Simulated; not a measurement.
**Sensitivity of the gradients in K3NaSe2O8 to the input**

Cell: a structure deposited in the COD, its atoms then relaxed with PBE in this cell.

```cif
data_K3NaSe2O8
_symmetry_space_group_name_H-M 'C2/c'
_symmetry_Int_Tables_number 15
_cell_length_a 10.1620
_cell_length_b 5.8670
_cell_length_c 15.0210
_cell_angle_alpha 90.000
_cell_angle_beta 90.000
_cell_angle_gamma 90.000
loop_
_atom_site_label
_atom_site_type_symbol
_atom_site_symmetry_multiplicity
_atom_site_Wyckoff_symbol
_atom_site_fract_x
_atom_site_fract_y
_atom_site_fract_z
K1 K 8 f 0.6722 0.9740 0.9114
K5 K 4 e 0.5000 0.4444 0.7500
Na Na 4 a 0.0000 0.0000 0.5000
Se Se 8 f 0.6624 0.9815 0.6361
O13 O 8 f 0.6711 0.0508 0.7422
O17 O 8 f 0.5840 0.1898 0.5812
O21 O 8 f 0.5815 0.7381 0.6189
O25 O 8 f 0.8129 0.9589 0.5921
```

One atom of each set is listed; the run and its k-mesh use a cell of 28 atoms with edges of 5.87, 5.87, 15.02 Å.

Reference run. Computed with an electronic-structure code: DFT, PBE, plane waves and PAW, scalar-relativistic, 420 eV cutoff, Γ-centred 4×4×2 k-points, Fermi–Dirac smearing 0.02 eV.

Problem. The input is changed as follows: `scf.algorithm`: not typed → direct_min. What happens to V_zz (10²¹ V/m²) and η?

Solution. 

```tsv
site	V_zz reference	η reference	V_zz changed	η changed
K1	-1.08	0.51	-1.08	0.51
K5	0.98	0.08	0.98	0.08
Na	-0.18	0.77	-0.18	0.77
Se	-2.22	0.54	-2.22	0.54
O13	17.47	0.01	17.47	0.01
O17	16.54	0.03	16.54	0.03
O21	17.04	0.02	17.04	0.02
O25	16.69	0.01	16.69	0.01
```

All printed values agree. Mixing, solver and start steer the path to self-consistency, not the state that is reached here.

Time and hardware: of two timed runs behind this (inputs of 28 atoms), the shorter needed 48 s of wall time and the longer 52 s, on 4 threads of Intel Xeon 6975P-C (Granite Rapids). Launch command: `dft run input.yaml --threads 4 --pin off --max-ram 8192MiB --backend cpu --events-out ev --progress --plain --runs-dir out`. The hosts were shared, so the times are rough. The program was a development build.
